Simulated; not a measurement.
# CuO (P1): notebook

One crystal, CuO, is run at these levels: PBE; tasks: single point.

Program: an electronic-structure code. These are calculated values, not measurements. Logs are shortened: lines on timing, memory, paths and dates and some standing lists are left out, and cuts for length are marked.

## (1) Starting point

The typed cell holds 8 atoms: a = 2.900 Å, b = 5.544 Å, c = 5.643 Å, α = 113.11°, β = 101.64°, γ = 92.01°.

## (2) Single point, PBE

input.yaml

```yaml
crystal:
  lattice:
    - [2.34185, -1.7113, 0.0]
    - [-1.49182, -1.7113, -5.05787]
    - [2.34185, 5.1339, 0.0]
  atoms:
    - { symbol: Cu, position: [0.32132716, 0.95657656, 0.29054178] }
    - { symbol: Cu, position: [0.67867284, 0.04342344, 0.70945822] }
    - { symbol: Cu, position: [0.3225567, 0.52186451, 0.68364633] }
    - { symbol: Cu, position: [0.6774433, 0.47813549, 0.31635367] }
    - { symbol: O, position: [0.41767164, 0.70732048, 0.00989985] }
    - { symbol: O, position: [0.41392836, 0.79267952, 0.65850015] }
    - { symbol: O, position: [0.22493959, 0.34816805, 0.07342398] }
    - { symbol: O, position: [0.94346041, 0.15183195, 0.25817602] }
hamiltonian:
  xc: pbe
  pseudopotentials: { kind: paw }
kpoints:
  mp_grid: { grid: [9, 5, 5] }
scf:
  occupations: { method: fermi_dirac, width: 0.05 }
basis:
  ecutwfc: "300 eV"
output:
  forces: true
  stress: true
  eigenvalues: true
```

Potentials or basis: built-in PAW.

Launch:

```
dft run input.yaml --threads 4 --pin off --max-ram 11264MiB --backend cpu --events-out ev --progress --plain --runs-dir out
```

The program printed:

```text
Warning: basis.ecutwfc = 300 eV is below the records' recommended 420 eV, and the density's cutoff is lower with it unless basis.ecutrho_ratio is high enough to keep the records' density cutoff: compare with a run at a higher cutoff
Warning: RAYON_NUM_THREADS=4 ignored (pool sized by the plan → 4); use --threads N
Engine: dft, aarch64-unknown-linux-gnu
Pseudopotentials: kind: paw
Pseudopotential: Cu, paw, valence charge 19, recommended cutoff 420 eV (normal), Cu.paw
Pseudopotential: O, paw, valence charge 6, recommended cutoff 420 eV (normal), O.paw
Functional definition: PBE
  parameter kappa = 0.804
  parameter beta = 0.06672455060314922
  exchange = pbe_x(kappa = kappa, mu = beta*pi^2/3)
  correlation = pbe_c(beta = beta)
Crystal: 8 atoms, lattice volume = 81.080 Å³
Basis set: ecut = 300 eV, 957 PW (Γ), exchange–correlation on 36×64×64 points (8 copies of the dense FFT grid, shifted against one another)
Bands: 60, of which v1, the nominal top of the filled ones, is band 50 counted from 1 (49 counted from 0)
Symmetry: 1 space group operations
Space group: P1 (ITA 1), of the structure as read, at distance tolerance 4.3e-5 Å
k-points: 113 of 225 (time reversal used)
Non-local potential: Cu, projectors of the file, l = 0: 3, l = 1: 2, l = 2: 3, l = 3: 1
Non-local potential: O, projectors of the file, l = 0: 2, l = 1: 2, l = 2: 1
PAW form: soft (Blöchl's): semilocal exchange-correlation on the pseudo side does not see the compensation charge
PAW one-centre angular grid: Cu, 590 points (default); XC on 64 Gauss nodes
PAW one-centre angular grid: O, 110 points (default); XC on 64 Gauss nodes
Initial density: superposition of atomic densities (neutral atoms: chi_scale 0, normalization atom), corrected by the library's trained network
Initial wavefunctions: pseudopotential atomic-orbital guess
Functional: x = pbe(κ = 0.804, μ = 0.2195149727645171), c = pbe(β = 0.06672455060314922)
SCF iter   1: F=—  HF=-28750.591421 eV  |F-HF|=—  |Δ(HF+E_count)|=         —  Δρ=2.71e-2  dr2=3.00e-1  ethr=1.77e-3  ⟨swp⟩=6.1  Hψ=24717  notcnv=0  defer=69
preconditioner: auto → LDOS  [metal: Δε(μ)=0.007 eV  Ē_g=11.136 eV  σ=0.050 eV  W_gap=0.04  n_scr=34 (ndim 8)  ℏωp=34.0 eV  f_vac=0.028  D(μ)=4.24/eV (n_scr^D=38)  β→1.0]
SCF iter   2: F=—  HF=-28751.001372 eV  |F-HF|=—  |Δ(HF+E_count)|=   4.10e-1  Δρ=6.93e-2  dr2=2.31e0  ethr=3.00e-4  ⟨swp⟩=2.0  Hψ=14290  notcnv=0  defer=287  recentre
SCF iter   3: F=—  HF=-28750.521320 eV  |F-HF|=—  |Δ(HF+E_count)|=   4.80e-1  Δρ=1.52e-2  dr2=1.71e-1  ethr=3.00e-4  ⟨swp⟩=2.4  Hψ=13037  notcnv=0  defer=287
SCF iter   4: F=—  HF=-28750.516016 eV  |F-HF|=—  |Δ(HF+E_count)|=   5.30e-3  Δρ=1.52e-2  dr2=1.30e-1  ethr=1.71e-4  ⟨swp⟩=2.1  Hψ=11500  notcnv=0  defer=298
SCF iter   5: F=—  HF=-28750.497252 eV  |F-HF|=—  |Δ(HF+E_count)|=   1.88e-2  Δρ=4.91e-3  dr2=1.49e-2  ethr=1.30e-4  ⟨swp⟩=2.0  Hψ=9409  notcnv=0  defer=298
SCF iter   6: F=—  HF=-28750.496180 eV  |F-HF|=—  |Δ(HF+E_count)|=   1.07e-3  Δρ=1.23e-3  dr2=9.39e-4  ethr=1.49e-5  ⟨swp⟩=2.5  Hψ=9418  notcnv=0  defer=298
SCF iter   7: F=—  HF=-28750.496358 eV  |F-HF|=—  |Δ(HF+E_count)|=   1.78e-4  Δρ=8.47e-4  dr2=4.54e-4  ethr=9.39e-7  ⟨swp⟩=2.4  Hψ=11322  notcnv=0  defer=298
SCF iter   8: F=—  HF=-28750.496329 eV  |F-HF|=—  |Δ(HF+E_count)|=   2.84e-5  Δρ=2.37e-4  dr2=3.59e-5  ethr=4.54e-7  ⟨swp⟩=1.0  Hψ=6482  notcnv=0  defer=298
SCF iter   9: F=—  HF=-28750.496281 eV  |F-HF|=—  |Δ(HF+E_count)|=   4.77e-5  Δρ=8.04e-5  dr2=3.49e-6  ethr=3.59e-8  ⟨swp⟩=2.2  Hψ=10129  notcnv=0  defer=298
SCF iter  10: F=—  HF=-28750.496282 eV  |F-HF|=—  |Δ(HF+E_count)|=   8.22e-7  Δρ=2.83e-5  dr2=5.81e-7  ethr=3.49e-9  ⟨swp⟩=1.9  Hψ=10548  notcnv=0  defer=298
SCF iter  11: F=-28750.496282 eV  HF=-28750.496282 eV  |F-HF|=7.97e-8  |Δ(HF+E_count)|=   1.02e-8  Δρ=1.10e-5  dr2=9.21e-8  ethr=1.00e-10  ⟨swp⟩=7.1  Hψ=24907  notcnv=0
SCF 1 converged in 11 iterations: F = -28750.496282 eV  dr2 = 9.21e-8
SCF converged after 11 iterations
Free energy (F): -28750.496282 eV
Harris-Foulkes:  -28750.496282 eV  (|F-HF|=7.97e-8)
Internal energy: -28750.455314 eV  (E = F + TS)
E sigma→0 (E₀):  -28750.475798 eV
Entropy (-TS):   -0.040968 eV (-5.121 meV/atom)
Fermi energy:    12.085969 eV
--- Per-component energies (eV) ---
  E_band       = -1774.821520
  E_kinetic    = 1914.486320
  E_local      = -20418.141503  (includes V_loc(G=0)·N_el)
  E_nonlocal   = 1795.750638
  E_hartree    = 8891.230437
  E_xc         = -654.453586
  E_vxc        = -840.422835  (∫ρ·V_xc dr)
  E_paw        = -7311.329930  (= ΣΔE_a)
  E_vpaw       = -2008.967695  (= ΣTr[D̂ρ^β])
  E_aug_tail   = 0.017167  (compensation charges beyond the density's cutoff)
  E_ewald      = -12968.014858
  E_smearing   = -0.040968  (= −TS)
  E_closure    = 0.000000  (closes the sum)
  Σ components = -28750.496282   (vs F -28750.496282, Δ=0.00e0)
--- Forces (eV/Å), atoms counted from 1 ---
  atom   1  Cu     3.62273936    -0.55195436     2.61657709
  atom   2  Cu     5.32957484    -5.35681649   -14.43638339
  atom   3  Cu     0.50631125     2.33457525     8.69427780
  atom   4  Cu     5.32043592    -0.12012030    -3.00157758
  atom   5  O      2.06244447     2.08214946     0.74044152
  atom   6  O     -5.77776865     1.49418703     6.35177261
  atom   7  O     -7.00103489    -1.82673676     2.61432037
  atom   8  O     -4.06262494     1.94471442    -3.57950512
  max |Σ_I F_I| component: 7.74e-5 eV/Å
--- Stress (GPa, compression-positive) ---
       48.773036       3.032175      -2.648227
        3.032179      41.109619      21.224088
       -2.648221      21.224089      80.313189
  P = ⅓ Tr σ = 56.7319 GPa (567.319 kbar)
--- Band table (eV; the first three rows and the last of 113) ---
  k-point 0: bands = ["-101.5730", "-101.3089", "-100.9839", "-100.9493", "-59.1854", "-59.0273", "-58.9980", "-58.8577", "-58.7108", "-58.6474", "-58.6234", "-58.3816", "-58.2721", "-58.2010", "-58.0952", "-57.9821", "-8.8552", "-8.1212", "-6.5507", "-6.1144", "3.1268", "4.2040", "4.5302", "5.2913", "5.6415", "5.7626", "5.9070", "6.3681", "7.1871", "7.3464", "7.7853", "8.0871", "8.1862", "8.4951", "8.5002", "8.6041", "9.1149", "9.2501", "9.2856", "9.5363", "9.6601", "9.7486", "9.9462", "10.3522", "10.6522", "11.2978", "11.4739", "11.6815", "11.8052", "12.0927", "12.2972", "12.4439", "12.7233", "16.2756", "16.7294", "18.9282", "20.3337", "21.5318", "21.8145", "24.9776"]
  k-point 1: bands = ["-101.5722", "-101.3081", "-100.9831", "-100.9486", "-59.1848", "-59.0264", "-58.9971", "-58.8572", "-58.7104", "-58.6469", "-58.6228", "-58.3812", "-58.2718", "-58.2007", "-58.0941", "-57.9810", "-8.8147", "-8.1566", "-6.5715", "-6.1117", "3.1562", "4.2217", "4.5688", "5.2675", "5.4659", "5.8532", "6.0260", "6.3946", "7.2122", "7.3793", "7.7976", "7.9629", "8.2756", "8.3995", "8.5695", "8.6914", "9.1312", "9.2193", "9.2980", "9.4934", "9.6304", "9.7700", "9.8939", "10.2436", "10.6128", "11.3126", "11.3829", "11.6538", "11.8131", "12.0330", "12.3085", "12.6478", "12.9274", "16.1275", "16.7067", "18.8178", "20.4485", "21.2481", "22.5700", "24.4966"]
  k-point 2: bands = ["-101.5717", "-101.3076", "-100.9826", "-100.9480", "-59.1840", "-59.0261", "-58.9968", "-58.8562", "-58.7103", "-58.6464", "-58.6226", "-58.3804", "-58.2713", "-58.2013", "-58.0936", "-57.9807", "-8.7368", "-8.2268", "-6.6041", "-6.1083", "3.2007", "4.3317", "4.5777", "4.9641", "5.5832", "6.0021", "6.0639", "6.3901", "7.3243", "7.4541", "7.7813", "7.9058", "8.1126", "8.5079", "8.5773", "8.7714", "9.1119", "9.1913", "9.2468", "9.4025", "9.5707", "9.7364", "9.9230", "10.1157", "10.6320", "11.2177", "11.3510", "11.6057", "11.8250", "11.8503", "12.3481", "12.8552", "13.5371", "15.5289", "16.7478", "18.6617", "20.5932", "21.4941", "23.0853", "24.2474"]
  k-point 112: bands = ["-101.5726", "-101.3084", "-100.9834", "-100.9489", "-59.1840", "-59.0248", "-59.0043", "-58.8589", "-58.7197", "-58.6455", "-58.6333", "-58.3879", "-58.2708", "-58.2008", "-58.1021", "-57.9911", "-8.4037", "-7.5531", "-6.5411", "-5.8718", "3.2314", "4.2779", "4.6513", "4.7878", "4.9661", "5.4564", "5.8783", "6.6826", "6.9824", "7.3084", "7.4124", "8.1009", "8.3600", "8.4657", "8.7288", "8.8510", "9.2340", "9.3148", "9.5059", "9.5609", "9.6987", "9.7872", "10.0540", "10.1760", "10.4974", "10.7523", "11.0098", "11.2531", "11.5741", "11.9402", "12.3009", "12.6869", "14.4398", "16.0447", "16.9776", "18.0636", "19.8311", "20.0381", "21.5621", "22.6598"]
```

It took 13 s on 4 threads of Arm Neoverse V1, shared host; peak memory 0.52 GiB.

Results:

```
Free energy            : -28750.4963 eV
Pressure               : 56.7 GPa
Largest force          : 16.294 eV/Å
Band gap on the k mesh : none (metal or under the smearing width)
```

Forces on the atoms (eV/Å):
```
Cu    3.623  -0.552   2.617
Cu    5.330  -5.357 -14.436
Cu    0.506   2.335   8.694
Cu    5.320  -0.120  -3.002
O     2.062   2.082   0.740
O    -5.778   1.494   6.352
O    -7.001  -1.827   2.614
O    -4.063   1.945  -3.580
```

Stress tensor (GPa, compression positive):
```
48.77  3.03 -2.65
 3.03 41.11 21.22
-2.65 21.22 80.31
```

Caveat: the pressure on the cell as given is tens of GPa; the pressure holds a Pulay correction of +43.7 GPa for the finite cutoff; the run has no spin polarisation; semilocal functionals often make such compounds metallic where correlation or magnetic order opens a gap, which also shifts bond lengths; forces of over 1 eV/Å show positions far from the minimum, so gaps and moduli don't describe the material at rest; the cutoff lies under the one recommended for these potentials. With open d or f shells a metallic result of PBE can be an artefact of self-interaction; +U or a hybrid may open a gap.

## (3) Single point, PBE

input.yaml: that of step 2 with these lines changed.

```diff
@@ -18,7 +18,5 @@
 kpoints:
-  mp_grid: { grid: [9, 5, 5] }
+  mp_grid: { grid: [16, 9, 9] }
 scf:
   occupations: { method: fermi_dirac, width: 0.05 }
-basis:
-  ecutwfc: "300 eV"
 output:
```

Potentials or basis: built-in PAW.

Launch:

```
dft run input.yaml --threads 4 --pin off --max-ram 11264MiB --backend cpu --events-out ev --progress --plain --runs-dir out
```

Wall time 99 s (4 threads of Arm Neoverse V1, shared host); peak memory 2.1 GiB.

Results (log left out):

* Free energy: -28753.4415 eV
* Pressure: 55.8 GPa
* Largest force: 16.290 eV/Å
* Band gap on the k mesh: none (metal or under the smearing width)

Forces in eV/Å, atoms in the order of the input:
```
Cu    3.450  -0.613   2.652
Cu    5.360  -5.331 -14.430
Cu    0.503   2.306   8.419
Cu    5.118  -0.109  -2.959
O     1.990   2.065   0.724
O    -5.702   1.533   6.471
O    -6.855  -1.704   2.570
O    -3.862   1.852  -3.448
```

Stress tensor (GPa, compression positive):
```
47.63  3.01 -2.50
 3.01 40.33 21.43
-2.50 21.43 79.45
```

Levels at points of the mesh, in eV from the Fermi level:
| k point | band 48 | band 49 | band 50 | band 51 | band 52 | band 53 |
| --- | --- | --- | --- | --- | --- | --- |
| (0.00, 0.00, 0.00) | -0.40 | -0.29 | 0.00 | 0.21 | 0.35 | 0.63 |
| (-0.50, 0.00, 0.00) | -0.70 | -0.53 | -0.28 | -0.06 | 0.72 | 2.69 |

Caveat: the pressure on the cell as given is tens of GPa; the pressure holds a Pulay correction of +0.7 GPa for the finite cutoff; the run has no spin polarisation; semilocal functionals often make such compounds metallic where correlation or magnetic order opens a gap, which also shifts bond lengths; forces of over 1 eV/Å show positions far from the minimum, so gaps and moduli don't describe the material at rest. With open d or f shells a metallic result of PBE can be an artefact of self-interaction; +U or a hybrid may open a gap.
